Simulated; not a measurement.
A single-point calculation of ZnS (R3m) from a database of computed structures with a plane-wave code, at the level PBE0. The cell was relaxed beforehand with r2SCAN.

```yaml
crystal:
  lattice:
    - [1.9034643333, 1.0989656452, 9.3548591394]
    - [-1.9034643333, 1.0989656452, 9.3548591394]
    - [0.0, -2.1979312904, 9.3548591394]
  atoms:
    - { symbol: Zn, position: [0.9999752234, 0.9999752234, 0.9999752234] }
    - { symbol: Zn, position: [0.2222749271, 0.2222749271, 0.2222749271] }
    - { symbol: Zn, position: [0.4445585037, 0.4445585037, 0.4445585037] }
    - { symbol: S, position: [0.0832701742, 0.0832701742, 0.0832701742] }
    - { symbol: S, position: [0.5278391406, 0.5278391406, 0.5278391406] }
    - { symbol: S, position: [0.3054080311, 0.3054080311, 0.3054080311] }
kpoints:
  mp_grid: { grid: [4, 4, 4] }
  band_path:
    path:
      - [0.0, 0.0, 0.0]
      - [-0.5, -0.5, -0.5]
      - [-0.5, -0.1758669768, -0.8241330232]
      - [-0.1758669768, 0.1758669768, -0.5]
      - [0.0, 0.0, -0.5]
      - [0.0, 0.3379334884, -0.3379334884]
      - [-0.3379334884, 0.0, -0.6620665116]
      - [-0.5, 0.0, -0.5]
    npoints: 1
hamiltonian:
  xc: pbe0
scf:
  occupations: { method: fixed }
  n_extra_bands: 5
output:
  forces: true
  stress: true
  eigenvalues: true
```

The output follows, shortened, with numbered blanks.
```
scf.n_extra_bands = 5 over 27 filled bands (N_el = 54.0): the run solves 32 bands
Functional definition: PBE0
Crystal: 6 atoms, lattice volume = 117.413 Å³
[1]
Symmetry: 6 space group operations
Space group: R3m (ITA 160)
k-points: 13 of 64 (time reversal used)
[warm-up without exact exchange]
SCF 1 stopped early in 3 iterations: F = -12668.096079 eV  dr2 = 6.66e-5
[exact exchange on]
SCF 2 stopped early in 6 iterations: F = -12670.942562 eV  dr2 = 7.74e-6
hybrid outer 1: dexx = +4.526e-2 eV, tail = 1.23e-4 eV
SCF 3 converged in 7 iterations: F = -12670.940923 eV  dr2 = 1.16e-9
hybrid outer 2: dexx = +2.893e-6 eV, tail = 5.25e-8 eV, Δε = 4.05e-3 eV, ΔF = 7.01e-4 eV/Å
Free energy (F): -12670.940923 eV
[2]
--- Forces (eV/Å), atoms counted from 1 ---
[3]
--- Stress (GPa, compression-positive) ---
        1.664940       0.000000       0.000000
        0.000000       1.664940       0.000000
        0.000000       0.000000       1.227364
  P = ⅓ Tr σ = 1.5191 GPa (15.191 kbar)
--- Band table (eV; the first three rows and the last of 13) ---
[4]
```

The rows of the band table are 0: (0, 0, 0) = Γ, 1: (0, 0, 1/4), 2: (0, 0, -1/2) = L, 12: (-1/2, -1/2, -1/2) = T.

Task: What stood in the gaps? They hold the forces, the Fermi energy and the band table, cutoff and plane waves at Γ.

Result:
```
[1]
Basis set: ecut = 420 eV, 2317 PW (Γ), FFT grids on a1−a3, a2−a3, a3
[2]
Fermi energy:    4.797046 eV
[3]
  atom   1  Zn      0.00000      0.00000      0.01360
  atom   2  Zn      0.00000      0.00000      0.00319
  atom   3  Zn      0.00000      0.00000      0.00833
  atom   4  S       0.00000      0.00000    -0.00786
  atom   5  S       0.00000      0.00000    -0.01218
  atom   6  S       0.00000      0.00000    -0.00507
[4]
  k-point 0: bands = […, 4.0556, 4.0644, 4.0644, 4.7635, 4.7970, 4.7970, 8.9094, 10.1016, 10.2631, 13.1426, …]
  k-point 1: bands = […, 2.3274, 2.5958, 3.2781, 3.3785, 4.2067, 4.3146, 10.5122, 11.0525, 11.2602, 12.3241, …]
  k-point 2: bands = […, 2.0268, 2.4919, 2.7120, 2.7238, 3.4173, 3.8505, 9.9441, 10.5867, 10.7741, 11.6313, …]
  k-point 12: bands = […, 3.8405, 3.8405, 4.5287, 4.5287, 4.5424, 4.5424, 9.9373, 10.0575, 10.2044, 13.0612, …]
```
The trailing digits, and the zero of the energies, depend on the potentials and thresholds.

PBE0 gives a direct gap of 4.11 eV at Γ. Edges are sought over the mesh and the listed points. The mean pressure is +1.5 GPa (compression positive), so PBE0 would enlarge the cell's volume. The stress of a hybrid is loosely converged here.

Command: `dft run input.yaml --threads 4 --pin off --max-ram 5529MiB --backend cpu --events-out ev --progress --plain --runs-dir out`. It took 110 s on 4 threads of Arm Neoverse V1, on a shared host, load about 0.5 per core; peak host memory 1.9 GiB.

Spin-unpolarised throughout; all numbers are computed.
